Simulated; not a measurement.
The system is SnSeS.

```
CELL_PARAMETERS angstrom
3.76020 0.00000 0.00000
-1.88010 3.25643 0.00000
0.00000 0.00000 6.36403
ATOMIC_POSITIONS crystal
Sn 0.33333 0.66667 0.00765
Se 0.00000 0.00000 0.75771
S 0.66667 0.33333 0.23464
```

The cell comes from a database or a generator and needn't be the stable form of this composition.

Base run:

| Item | Value |
| --- | --- |
| Program | unnamed code |
| Functional | r2SCAN |
| Potentials or basis | built-in PAW |
| Cutoff | 500 eV |
| Density cutoff | 2000 eV |
| k mesh | 8 × 8 × 4 |
| Occupations | fermi-dirac, width 0.05 eV |
| Spin | no spin polarisation |

Its results: band gap on the k mesh 1.29 eV, indirect (least direct gap 1.75 eV); pressure -0.1 GPa; largest force 0.017 eV/Å.

Task: The run is repeated on the same cell with these changes: functional from r2SCAN to PBEsol; cutoff from 500 eV to 420 eV; density cutoff from 2000 eV to 1680 eV. What comes out?

Result: Band gap on the k mesh 0.93 eV, indirect (least direct gap 1.32 eV); pressure -0.7 GPa; largest force 0.051 eV/Å.

r2SCAN gives the wider gap, since meta-GGAs in the generalised Kohn-Sham scheme recover part of the derivative discontinuity.

Caveats: spin-orbit coupling is left out, which moves the levels of the heavy elements; the PAW data sets come from PBE, with cores solved anew for the run's functional, which leaves a small shift of forces and pressure; this functional lacks dispersion, which binds the layers, so the pressure and a relaxed spacing across them are unreliable (some runs).

Not every run made on this cell is shown here.

Wall-clock times with 3 atoms in the input: PBEsol band structure, 16 s; r2SCAN band structure, 18 s. They ran on one thread of Intel Xeon at 2.3 GHz. Launch command: `dft run input.yaml --threads 1 --pin off --max-ram 3584MiB --backend cpu --events-out ev --progress --plain --runs-dir out`. Each time covers all that its run computed. The hosts were shared, and the program was a development build.
